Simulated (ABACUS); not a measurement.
MgRh under changes of volume

One of the cells (14.884 Å³/atom); the others are scaled copies at fixed shape and fractional positions:

```
Rh Mg
1.0
     3.09920    0.00000    0.00000
     0.00000    3.09920    0.00000
     0.00000    0.00000    3.09920
Rh Mg
1 1
Direct
  0.50000 0.50000 0.50000
  0.00000 0.00000 0.00000
```

```yaml
Program: ABACUS 3.10.1
Functional: PBE
Potentials_or_basis: PseudoDojo NC SR 0.4.1 PBE standard
Cutoff: 1361 eV
Density_cutoff: 5442 eV
Basis: DZP LCAO (the cutoffs set its grid)
k_mesh: 9 × 9 × 9
Occupations: fermi-dirac, width 0.05 eV
Spin: no spin polarisation
```

```csv
volume (Å³/atom),energy over the lowest point (meV/atom),pressure (GPa)
13.991,54.11,13.5
14.289,32.36,10.1
14.586,16.62,7.0
14.884,6.36,4.2
15.182,?,?
15.479,0.00,-0.6
15.777,3.08,-2.6
```

What does the run at 15.182 Å³/atom give?

Energy over the lowest point 0.93 meV/atom; pressure 1.7 GPa.

Worked out: A Birch-Murnaghan fit of order 3 (a polynomial in V^(-2/3)) to the other rows has its minimum at 15.40 Å³/atom with B0 = V·E''(V) = 115 GPa and B' = 4.2. It gives 0.95 meV/atom at 15.182 Å³/atom, against the run's 0.93, and -dE/dV = 1.7 GPa, against 1.7.

Energies are extrapolated to zero smearing.

Caveats: the atomic orbitals were generated for these runs and aren't a published set; the basis of atomic orbitals isn't converged, which shifts pressures, moduli and gaps.

Time and hardware: 7 timed runs behind this (PBE equation of state; inputs of 2 atoms) needed 4.7 to 5.4 s of wall time each (median 5.1 s), on 4 MPI ranks of AMD EPYC 7B13 (Zen 3). Launch command: `OMP_NUM_THREADS=1 mpirun -np 4 abacus > log`. The hosts were shared, so the times are rough.
